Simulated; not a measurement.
# Cu3Ge (P-6m2): a series of runs, part 2 of 2

Earlier steps stand in the parts before.

**4. Single point, LDA, 12.53 Å³/atom (volume scaled by 0.94)**

Contents of input.yaml:

```yaml
crystal:
  lattice:
    - [2.6726771043, 0.0, 0.0]
    - [-1.3363385522, 2.3146062685, 0.0]
    - [0.0, 0.0, 8.1006726322]
  atoms:
    - { symbol: Ge, position: [0.0, 0.0, 0.0] }
    - { symbol: Cu, position: [0.6666666667, 0.3333333333, 0.257692] }
    - { symbol: Cu, position: [0.6666666667, 0.3333333333, 0.742308] }
    - { symbol: Cu, position: [0.0, 0.0, 0.5] }
hamiltonian:
  xc: lda
  pseudopotentials: { kind: paw }
kpoints:
  mp_grid: { grid: [11, 11, 4] }
scf:
  occupations: { method: fermi_dirac, width: 0.05 }
output:
  forces: true
  stress: true
  eigenvalues: true
  write_density: true
  write_potential: true
  elf: true
  volumetric_format: npy
```

Potentials or basis: built-in PAW.

Command:

```sh
> dft run input.yaml --threads 2 --pin off --max-ram 5632MiB --backend cpu --events-out ev --progress --plain --runs-dir out
```

Output:

```text
Warning: RAYON_NUM_THREADS=2 ignored (pool sized by the plan → 2); use --threads N
Engine: dft, x86_64-unknown-linux-gnu
Pseudopotentials: kind: paw
Pseudopotential: Ge, paw, valence charge 14, recommended cutoff 420 eV (normal), Ge.paw
Pseudopotential: Cu, paw, valence charge 19, recommended cutoff 420 eV (normal), Cu.paw
Functional definition: SPW92
  exchange = slater_x
  correlation = pw_c
Crystal: 4 atoms, lattice volume = 50.112 Å³
Basis set: ecut = 420 eV, 993 PW (Γ)
Bands: 43, of which v1, the nominal top of the filled ones, is band 36 counted from 1 (35 counted from 0)
Symmetry: 12 space group operations
Space group: P-6m2 (ITA 187), of the structure as read, at distance tolerance 3.7e-5 Å
k-points: 48 of 484 (time reversal used)
Non-local potential: Ge, projectors of the file, l = 0: 2, l = 1: 2, l = 2: 3, l = 3: 1
Non-local potential: Cu, projectors of the file, l = 0: 3, l = 1: 2, l = 2: 3, l = 3: 1
PAW form: soft (Blöchl's): semilocal exchange-correlation on the pseudo side does not see the compensation charge
PAW frozen core: Ge, regenerated for the run's functional, and the local potential with it (the file was generated under x = pbe(κ = 0.804, μ = 0.2195149727645171), c = pbe(β = 0.06672455060314922))
PAW frozen core: Cu, regenerated for the run's functional, and the local potential with it (the file was generated under x = pbe(κ = 0.804, μ = 0.2195149727645171), c = pbe(β = 0.06672455060314922))
PAW one-centre angular grid: Ge, 590 points (default); XC on 64 Gauss nodes
PAW one-centre angular grid: Cu, 590 points (default); XC on 64 Gauss nodes
Initial density: superposition of atomic densities (neutral atoms: chi_scale 0, normalization atom), corrected by the library's trained network
Initial wavefunctions: pseudopotential atomic-orbital guess
Functional: x = slater, c = lda
SCF iter   1: F=—  HF=-23882.304561 eV  |F-HF|=—  |Δ(HF+E_count)|=         —  Δρ=1.70e-2  dr2=7.44e-2  ethr=1.77e-3  ⟨swp⟩=5.8  Hψ=6844  notcnv=0  defer=16
preconditioner: auto → Kerker (q_TF=auto, 2.891 Å⁻¹)  [metal: Δε(μ)=0.063 eV  Ē_g=14.402 eV  σ=0.050 eV  W_gap=0.30  n_scr=24 (ndim 8)  ℏωp=36.0 eV  f_vac=0.000  D(μ)=1.07/eV (n_scr^D=4)]
SCF iter   2: F=—  HF=-23882.289086 eV  |F-HF|=—  |Δ(HF+E_count)|=   1.55e-2  Δρ=2.88e-3  dr2=5.30e-3  ethr=1.05e-4  ⟨swp⟩=2.0  Hψ=3459  notcnv=0  defer=102
SCF iter   3: F=—  HF=-23882.288215 eV  |F-HF|=—  |Δ(HF+E_count)|=   8.71e-4  Δρ=2.42e-3  dr2=3.49e-3  ethr=7.46e-6  ⟨swp⟩=2.1  Hψ=2848  notcnv=0  defer=102
SCF iter   4: F=—  HF=-23882.287751 eV  |F-HF|=—  |Δ(HF+E_count)|=   4.64e-4  Δρ=7.96e-4  dr2=7.53e-4  ethr=4.91e-6  ⟨swp⟩=1.0  Hψ=1962  notcnv=0  defer=102
SCF iter   5: F=—  HF=-23882.287680 eV  |F-HF|=—  |Δ(HF+E_count)|=   7.12e-5  Δρ=4.44e-4  dr2=1.42e-4  ethr=1.06e-6  ⟨swp⟩=2.1  Hψ=2676  notcnv=0  defer=102
SCF iter   6: F=—  HF=-23882.287648 eV  |F-HF|=—  |Δ(HF+E_count)|=   3.20e-5  Δρ=8.72e-5  dr2=1.68e-5  ethr=1.99e-7  ⟨swp⟩=2.2  Hψ=2749  notcnv=0  defer=102
SCF iter   7: F=—  HF=-23882.287641 eV  |F-HF|=—  |Δ(HF+E_count)|=   7.39e-6  Δρ=5.14e-5  dr2=4.96e-6  ethr=2.37e-8  ⟨swp⟩=2.0  Hψ=2601  notcnv=0  defer=102
SCF iter   8: F=—  HF=-23882.287640 eV  |F-HF|=—  |Δ(HF+E_count)|=   4.46e-7  Δρ=4.84e-5  dr2=1.98e-6  ethr=6.98e-9  ⟨swp⟩=2.0  Hψ=3068  notcnv=0  defer=102
SCF iter   9: F=-23882.287640 eV  HF=-23882.287640 eV  |F-HF|=6.42e-8  |Δ(HF+E_count)|=   5.01e-7  Δρ=1.05e-5  dr2=6.03e-8  ethr=1.41e-10  ⟨swp⟩=9.8  Hψ=14578  notcnv=0
SCF 1 converged in 9 iterations: F = -23882.287640 eV  dr2 = 6.03e-8
SCF converged after 9 iterations
Free energy (F): -23882.287640 eV
Harris-Foulkes:  -23882.287640 eV  (|F-HF|=6.42e-8)
Internal energy: -23882.278830 eV  (E = F + TS)
E sigma→0 (E₀):  -23882.283235 eV
Entropy (-TS):   -0.008809 eV (-2.202 meV/atom)
Fermi energy:    15.978556 eV
--- Per-component energies (eV) ---
  E_band       = -1166.701682
  E_kinetic    = 1016.531480
  E_local      = -14876.963793  (includes V_loc(G=0)·N_el)
  E_nonlocal   = 1607.219368
  E_hartree    = 6588.587490
  E_xc         = -344.194872
  E_vxc        = -413.942206  (∫ρ·V_xc dr)
  E_paw        = -6723.070754  (= ΣΔE_a)
  E_vpaw       = -1676.744706  (= ΣTr[D̂ρ^β])
  E_aug_tail   = 0.000951  (compensation charges beyond the density's cutoff)
  E_ewald      = -11153.646006
  E_core_change = 3.257306  (= ΣΔE_core)
  E_smearing   = -0.008809  (= −TS)
  E_closure    = -0.000000  (closes the sum)
  Σ components = -23882.287640   (vs F -23882.287640, Δ=0.00e0)
--- Forces (eV/Å), atoms counted from 1 ---
  atom   1  Ge     0.00000000     0.00000000     0.00000000
  atom   2  Cu    -0.00000000     0.00000000     0.05128640
  atom   3  Cu    -0.00000000     0.00000000    -0.05128640
  atom   4  Cu    -0.00000000     0.00000000     0.00000000
  max |Σ_I F_I| component: 6.71e-17 eV/Å
--- Stress (GPa, compression-positive) ---
       -2.313400       0.000000       0.000000
        0.000000      -2.313400      -0.000000
        0.000000      -0.000000      -3.993733
  P = ⅓ Tr σ = -2.8735 GPa (-28.735 kbar)
--- Band table (eV; the first three rows and the last of 48) ---
  k-point 0: bands = ["-95.9472", "-95.9470", "-95.5836", "-53.8394", "-53.8343", "-53.7076", "-53.7076", "-53.7073", "-53.7073", "-53.4180", "-53.3638", "-53.3638", "-9.0175", "-9.0175", "-8.9880", "-8.8238", "-8.8238", "2.0984", "7.7892", "7.8577", "11.0867", "12.0937", "12.8013", "12.8013", "12.8826", "12.8826", "13.0517", "13.0517", "13.1819", "13.3371", "13.3371", "13.7707", "13.7707", "14.1010", "14.1858", "14.1858", "17.5962", "27.0519", "27.3899", "27.3899", "27.6294", "32.0885", "32.0885"]
  k-point 1: bands = ["-95.9472", "-95.9471", "-95.5836", "-53.8394", "-53.8343", "-53.7076", "-53.7076", "-53.7073", "-53.7073", "-53.4180", "-53.3638", "-53.3638", "-9.0175", "-9.0175", "-8.9880", "-8.8238", "-8.8238", "2.1052", "7.1271", "8.8600", "10.8730", "12.0111", "12.7984", "12.7984", "12.8885", "12.8885", "13.0528", "13.0528", "13.1819", "13.3285", "13.3285", "13.5564", "13.7762", "13.7762", "14.1848", "14.1848", "18.7077", "24.3207", "27.3907", "27.3907", "30.5751", "32.1062", "32.1062"]
  k-point 2: bands = ["-95.9472", "-95.9471", "-95.5837", "-53.8394", "-53.8343", "-53.7076", "-53.7076", "-53.7073", "-53.7073", "-53.4180", "-53.3638", "-53.3638", "-9.0175", "-9.0175", "-8.9880", "-8.8238", "-8.8238", "2.1120", "6.8817", "9.9336", "10.1379", "11.9143", "12.7957", "12.7957", "12.8943", "12.8943", "13.0539", "13.0539", "13.1690", "13.2091", "13.3200", "13.3200", "13.7816", "13.7816", "14.1838", "14.1838", "20.2405", "22.3447", "27.3914", "27.3914", "32.1248", "32.1248", "33.0280"]
  k-point 47: bands = ["-95.9416", "-95.9416", "-95.5783", "-53.8298", "-53.8278", "-53.7485", "-53.7470", "-53.7380", "-53.7377", "-53.4141", "-53.4017", "-53.3927", "-8.9698", "-8.9318", "-8.9039", "-8.8916", "-8.8185", "9.5400", "10.7148", "11.7200", "11.7498", "11.9044", "12.0839", "12.0966", "12.2953", "12.6142", "12.6280", "12.8483", "13.5578", "13.6821", "13.8557", "14.0958", "14.2461", "14.4013", "15.2349", "16.9974", "17.8713", "19.6204", "20.1453", "20.4512", "21.4392", "21.7324", "23.4257"]
```

v_z.tsv:

```text
# z_ang	v_es[eV]	v_tot[eV]
# format = dft-planar-average/11
# xc	lda
# density_cutoff_ev	1680
# datasets	Ge=:simpson_from_first_knot:soft:shift=-2816765	Cu=:simpson_from_first_knot:soft:shift=-2679975
# lattice	2.672677104	0.000000000	0.000000000
# lattice	-1.336338552	2.314606268	0.000000000
# lattice	0.000000000	0.000000000	8.100672632
# sites	4
# site	32	-0.000000000	-0.000000000	0.000000000
# site	29	1.336338552	0.771535423	2.087478532
# site	29	1.336338552	0.771535423	6.013194100
# site	29	-0.000000000	-0.000000000	4.050336316
0.000000	4.146303e-2	-1.379885e1
0.135011	5.123286e-1	-1.321306e1
0.270022	1.867257e0	-1.149907e1
0.405034	3.925781e0	-8.860381e0
0.540045	6.480634e0	-5.620273e0
0.675056	9.329099e0	-2.129862e0
[... 52 lines left out ...]
7.830650	1.867257e0	-1.149907e1
7.965661	5.123286e-1	-1.321306e1
```

It took 3 s on 2 threads of Intel Xeon 6975P-C (Granite Rapids), shared host; peak memory 0.4 GiB.

What came out:

| Quantity | Value |
| --- | --- |
| Free energy | -23882.2876 eV |
| Pressure | -2.9 GPa |
| Largest force | 0.051 eV/Å |
| Band gap on the k mesh | none (metal or under the smearing width) |

Caveat: the PAW data sets come from PBE, with cores solved anew for the run's functional, which leaves a small shift of forces and pressure.

**5. Single point, LDA, 12.79 Å³/atom (volume scaled by 0.96)**

input.yaml: that of step 4 with these lines changed.

```diff
@@ -2,5 +2,5 @@
   lattice:
-    - [2.6726771043, 0.0, 0.0]
-    - [-1.3363385522, 2.3146062685, 0.0]
-    - [0.0, 0.0, 8.1006726322]
+    - [2.6914993942, 0.0, 0.0]
+    - [-1.3457496972, 2.3309068497, 0.0]
+    - [0.0, 0.0, 8.1577215022]
   atoms:
@@ -21,5 +21 @@
   eigenvalues: true
-  write_density: true
-  write_potential: true
-  elf: true
-  volumetric_format: npy
```

Command:

```sh
> dft run input.yaml --threads 2 --pin off --max-ram 5632MiB --backend cpu --events-out ev --progress --plain --runs-dir out
```

It took 2.3 s on 2 threads of Intel Xeon 6975P-C (Granite Rapids), shared host; peak memory 0.41 GiB.

It converged, with:

* Free energy: -23882.2593 eV
* Pressure: -5.6 GPa
* Largest force: 0.075 eV/Å
* Band gap on the k mesh: none (metal or under the smearing width)

Caveat: the PAW data sets come from PBE, with cores solved anew for the run's functional, which leaves a small shift of forces and pressure.

**6. Single point, LDA, 13.06 Å³/atom (volume scaled by 0.98)**

input.yaml: that of step 5 with these lines changed.

```diff
@@ -2,5 +2,5 @@
   lattice:
-    - [2.6914993942, 0.0, 0.0]
-    - [-1.3457496972, 2.3309068497, 0.0]
-    - [0.0, 0.0, 8.1577215022]
+    - [2.7100620456, 0.0, 0.0]
+    - [-1.3550310228, 2.3469825774, 0.0]
+    - [0.0, 0.0, 8.2139834284]
   atoms:
```

Potentials or basis: built-in PAW.

Command:

```sh
> dft run input.yaml --threads 2 --pin off --max-ram 5632MiB --backend cpu --events-out ev --progress --plain --runs-dir out
```

It took 2.5 s on 2 threads of Intel Xeon 6975P-C (Granite Rapids), shared host; peak memory 0.4 GiB.

The run converged. Its results:

| Item | Value |
| --- | --- |
| Free energy | -23882.2141 eV |
| Pressure | -8.0 GPa |
| Largest force | 0.096 eV/Å |
| Band gap on the k mesh | none (metal or under the smearing width) |

Caveat: the PAW data sets come from PBE, with cores solved anew for the run's functional, which leaves a small shift of forces and pressure.

**7. Single point, LDA, 13.33 Å³/atom**

input.yaml: that of step 6 with these lines changed.

```diff
@@ -2,5 +2,5 @@
   lattice:
-    - [2.7100620456, 0.0, 0.0]
-    - [-1.3550310228, 2.3469825774, 0.0]
-    - [0.0, 0.0, 8.2139834284]
+    - [2.7283738311, 0.0, 0.0]
+    - [-1.3641869156, 2.3628410488, 0.0]
+    - [0.0, 0.0, 8.269485]
   atoms:
```

Command:

```sh
> dft run input.yaml --threads 2 --pin off --max-ram 5632MiB --backend cpu --events-out ev --progress --plain --runs-dir out
```

Wall time 2.4 s (2 threads of Intel Xeon 6975P-C (Granite Rapids), shared host); peak memory 0.4 GiB.

Results (log left out):

- Free energy: -23882.1540 eV
- Pressure: -10.1 GPa
- Largest force: 0.116 eV/Å
- Band gap on the k mesh: none (metal or under the smearing width)

Caveat: the PAW data sets come from PBE, with cores solved anew for the run's functional, which leaves a small shift of forces and pressure.

**8. Single point, LDA, 13.59 Å³/atom (volume scaled by 1.02)**

input.yaml: that of step 7 with these lines changed.

```diff
@@ -2,5 +2,5 @@
   lattice:
-    - [2.7283738311, 0.0, 0.0]
-    - [-1.3641869156, 2.3628410488, 0.0]
-    - [0.0, 0.0, 8.269485]
+    - [2.7464430586, 0.0, 0.0]
+    - [-1.3732215293, 2.3784894588, 0.0]
+    - [0.0, 0.0, 8.3242513974]
   atoms:
```

Command:

```sh
> dft run input.yaml --threads 2 --pin off --max-ram 5632MiB --backend cpu --events-out ev --progress --plain --runs-dir out
```

Wall time 2.4 s (2 threads of Intel Xeon 6975P-C (Granite Rapids), shared host); peak memory 0.4 GiB.

Results (log left out):

```
Free energy            : -23882.0808 eV
Pressure               : -11.9 GPa
Largest force          : 0.133 eV/Å
Band gap on the k mesh : none (metal or under the smearing width)
```

Caveat: the PAW data sets come from PBE, with cores solved anew for the run's functional, which leaves a small shift of forces and pressure.

**9. Single point, LDA, 13.86 Å³/atom (volume scaled by 1.04)**

input.yaml: that of step 8 with these lines changed.

```diff
@@ -2,5 +2,5 @@
   lattice:
-    - [2.7464430586, 0.0, 0.0]
-    - [-1.3732215293, 2.3784894588, 0.0]
-    - [0.0, 0.0, 8.3242513974]
+    - [2.7642776041, 0.0, 0.0]
+    - [-1.3821388021, 2.3939346283, 0.0]
+    - [0.0, 0.0, 8.3783064925]
   atoms:
```

Potentials or basis: built-in PAW.

Command:

```sh
> dft run input.yaml --threads 2 --pin off --max-ram 5632MiB --backend cpu --events-out ev --progress --plain --runs-dir out
```

It took 2.6 s on 2 threads of Intel Xeon 6975P-C (Granite Rapids), shared host; peak memory 0.41 GiB.

Results (log left out):

```
Free energy            : -23881.9961 eV
Pressure               : -13.5 GPa
Largest force          : 0.149 eV/Å
Band gap on the k mesh : none (metal or under the smearing width)
```

Caveat: the PAW data sets come from PBE, with cores solved anew for the run's functional, which leaves a small shift of forces and pressure.

**10. Single point, LDA, 14.13 Å³/atom (volume scaled by 1.06)**

input.yaml: that of step 9 with these lines changed.

```diff
@@ -2,5 +2,5 @@
   lattice:
-    - [2.7642776041, 0.0, 0.0]
-    - [-1.3821388021, 2.3939346283, 0.0]
-    - [0.0, 0.0, 8.3783064925]
+    - [2.7818849426, 0.0, 0.0]
+    - [-1.3909424713, 2.4091830307, 0.0]
+    - [0.0, 0.0, 8.4316729408]
   atoms:
```

Command:

```sh
> dft run input.yaml --threads 2 --pin off --max-ram 5632MiB --backend cpu --events-out ev --progress --plain --runs-dir out
```

Run time: 2.6 s. Hardware: 2 threads of Intel Xeon 6975P-C (Granite Rapids), shared host; peak memory 0.41 GiB.

It converged, with:

```
Free energy            : -23881.9014 eV
Pressure               : -14.9 GPa
Largest force          : 0.163 eV/Å
Band gap on the k mesh : none (metal or under the smearing width)
```

Caveat: the PAW data sets come from PBE, with cores solved anew for the run's functional, which leaves a small shift of forces and pressure.

**11. Equation of state, LDA**

Potentials or basis: built-in PAW.

No new run: the results of the series are fitted here.

Results:

```yaml
Equilibrium_volume: "12.28 Å³/atom (rough: see the caveat)"
Bulk_modulus_at_fixed_shape_and_positions: 150 GPa (rough)
```

Energy against volume, from the lowest point:
| volume (Å³/atom) | energy (meV/atom) |
| --- | --- |
| 12.528 | 0.00 |
| 12.795 | 7.08 |
| 13.061 | 18.39 |
| 13.328 | 33.42 |
| 13.594 | 51.72 |
| 13.861 | 72.89 |
| 14.127 | 96.57 |

Caveat: the minimum lies near or beyond the end of the volumes run; the cell was scaled at fixed shape and fractional positions, which overstates the stiffness of a crystal with free parameters, most of all of layers and chains.

**12. Summary**

| task | level | spin | points for each segment of the path | gap on the mesh (eV) | pressure (GPa) | largest force (eV/Å) |
| --- | --- | --- | --- | --- | --- | --- |
| band structure | PBEsol | off | 14 | none | -5.6 | 0.03 |
| band structure | PBEsol | SOC, no magnetisation | 14 | none | -5.6 | 0.03 |
| equation of state | LDA | off | - | - | - | - |

Alike in all rows: potentials or basis built-in PAW; cell as given; k mesh 11 × 11 × 4; cutoff (eV) 420; smearing fermi-dirac 0.05 eV.

Caveats: the PAW data sets come from PBE, with cores solved anew for the run's functional, which leaves a small shift of forces and pressure (some runs); the minimum lies near or beyond the end of the volumes run (some runs); the cell was scaled at fixed shape and fractional positions, which overstates the stiffness of a crystal with free parameters, most of all of layers and chains (some runs).

Absolute energies hang on the potentials; compare differences alone.
